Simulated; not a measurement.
# Sn: biaxial strain in the a-b plane

A series on Sn: biaxial strain in the a-b plane, -3 to +3 %; the length and tilt of c and the atoms relax. Wanted: energy, stress and any gap along the series.

Program: an electronic-structure code. Level of theory: DFT PBE, scalar-relativistic, plane waves, PAW. These are calculated values, not measurements.

2 further runs of the same task are left out: 2 set aside as unsound or not needed.

## (1) The system as given

It takes space group Fd-3m (No. 227, cubic). The conventional cell has a = 6.658 Å, b = 6.658 Å, c = 6.658 Å, α = 90.00°, β = 90.00°, γ = 90.00°. Sn (site symmetry -43m) has 4 Sn at 2.88 Å as nearest neighbours.

Coordinates:

```xyz
4
Lattice="3.3291 3.3291 0.0000 -3.3291 3.3291 0.0000 0.0000 0.0000 6.6582" Properties=species:S:1:pos:R:3 pbc="T T T"
Sn    0.0000    0.0000    3.3291
Sn   -1.6646    1.6646    1.6646
Sn    0.0000    3.3291    0.0000
Sn    1.6646    1.6646    4.9937
```

It goes back to an entry of the Materials Project.

## (2) Reference cell for the strains

Input file input.yaml:

```yaml
crystal:
  lattice:
    - [3.3291056425, 3.3291056425, 0.0]
    - [-3.3291056425, 3.3291056425, 0.0]
    - [0.0, 0.0, 6.6582112849]
  atoms:
    - { symbol: Sn, position: [0.0, 0.0, 0.5] }
    - { symbol: Sn, position: [0.0, 0.5, 0.25] }
    - { symbol: Sn, position: [0.5, 0.5, 0.0] }
    - { symbol: Sn, position: [0.5, 0.0, 0.75] }
basis:
  ecutwfc: 420
kpoints:
  mp_grid: { grid: [10, 10, 6] }
hamiltonian:
  xc: pbe
scf:
  occupations: { method: gaussian, width: 0.1 }
output:
  forces: true
  stress: true
  eigenvalues: true
```

The session goes on with these runs: strain -1.0 %; At +1.0 %; the cell strained by -2.0 %; the cell strained by +2.0 %; strain -3.0 %; the cell strained by +3.0 %.

**Question.** What will these runs give? Wanted: (1/V) d²E/dε² at zero strain, cubic fit; strain of the free axis c per applied strain.

The runs gave:

| quantity | value |
| --- | --- |
| largest energy cost | 12.2 meV/atom at -3.0 % |
| (1/V) d²E/dε² at zero strain, cubic fit | 113 GPa |
| strain of the free axis c per applied strain | -0.95 |

In words: The curvature of the energy, 113 GPa, is twice the biaxial modulus. Compression by 3 % costs 12.2 meV/atom and stretching 11.2. The free axis c moves against the applied strain (factor -0.95).

**Sources of the measured values.**

Gray tin (α-Sn): measured properties of the diamond-structure phase

In gray tin each atom is bound covalently to four tetrahedral neighbours in the diamond structure (Fd-3m), and reference works give a cubic lattice constant of 6.4892 Å at room temperature [4] and a density of 5.75 g/cm³ [7]. This open structure is the stable one only below the transition to metallic white tin at 286.2 K, so gray tin at room temperature is metastable.

The two phases lie close in energy. Forming gray tin from white tin at the transition has a compiled enthalpy of −2.25 kJ/mol [2]. That figure includes the thermal and zero-point energies of both phases, whose difference is not negligible beside so small a quantity, and it should not be equated with a static energy difference.

The lattice vibrations were measured on a bulk crystal at 90 K by inelastic neutron scattering, and the frequencies are quoted here from a compilation. The optical mode at Γ lies at 6.00 ± 0.06 THz [1]. At X the modes are TA 1.25 ± 0.06, LA/LO 4.67 ± 0.06 and TO 5.51 ± 0.08 THz; at L they are TA 1.00 ± 0.04, LA 4.15 ± 0.04, LO 4.89 ± 0.08 and TO 5.74 ± 0.12 THz [1]. The compiled molar heat capacity at constant pressure is 19.09 J/(mol K) at 100 K [1] and 25.656 J/(mol K) at the transition [2]. A compiled standard entropy of 44.8 J/(mol K) [8] is slightly above the usual value, near 44.

The bonding leaves no gap between filled and empty states: the compiled band gap at 300 K is 0.0 eV [6], as expected of a zero-gap semimetal. The light electron at Γ8 has a density-of-states mass of 0.0236 ± 0.0002 m₀ at 1.3 K [10]. Interband magnetoreflection gives hole masses of 0.195 m₀ at Γ8 and 0.058 m₀ at Γ7 [10]. Infrared reflectance at room temperature gives a high-frequency dielectric constant of 24 [9].

At higher energies, reflectance shows a valence-band splitting of 0.47 eV in the E1 peak [14]. The same compilation places the X4 to X1 transition at 3.5 eV at room temperature [14], but this is an old assignment of the E2 peak, and the number is safer as a peak position than as a level separation at X.

One value comes from a strained film. For 20 nm of α-Sn grown by molecular-beam epitaxy on InSb(100), under about 0.22 % in-plane compression, conversion electron Mössbauer spectroscopy at room temperature gives a ¹¹⁹Sn isomer shift of 2.13 ± 0.01 mm/s relative to SnO₂ [5]. The α-Sn peak dominates the spectra, with a small SnO₂ peak beside it [5].

Some values filed under gray tin belong to white tin and are no test of the diamond structure. Among them are the superconducting critical temperature of 3.722 ± 0.001 K [13], the resistivity of 11.4 × 10⁻⁶ Ω cm at 20 °C [11] and the sublimation enthalpy of 301.2 ± 1.7 kJ/mol at 298.15 K [3]. A linear expansion coefficient of 21.2 × 10⁻⁶ /K at room temperature [12] probably belongs there too, since gray tin expands far less.

Sources

[1] a printed reference work, on heat capacities and phonon frequencies of group IV semiconductors
[2] a printed reference work, on thermodynamic properties of polymorphic elements and minerals
[3] a printed reference work, on standard thermochemical values of elements and compounds
[4] a printed reference work, on crystal structure and properties of common semiconductors
[5] "Structural and electronic properties of the pure and stable elemental 3D topological Dirac semimetal $\alpha$-Sn" (2019, arXiv:1912.01470)
[6] a printed reference work, on band gaps and properties of common semiconductors
[7] a printed reference work, on properties of elemental and III-V semiconductors
[8] a printed reference work, on standard thermodynamic properties of inorganic and organic substances
[9] a printed reference work, on dielectric, optical and structural data of semiconductors
[10] a printed reference work, on effective masses and transport in group IV semiconductors
[11] a printed reference work, on electrical resistivities of metals, alloys and insulators
[12] a printed reference work, on dielectric and thermal expansion data for electronic materials
[13] a printed reference work, on critical temperatures and properties of superconducting elements
[14] a printed reference work, on interband reflectance and modulation spectroscopy of semiconductors

Wall-clock times: PBE single point (4 atoms), 7.6 s; PBE cell relaxation (7 runs, 2 to 4 atoms), 13 to 35 s each. They ran on one thread of Intel Xeon 6975P-C (Granite Rapids), where recorded. Each time covers all that its run computed. Some hosts were shared, so the times are rough. The program was a development build.
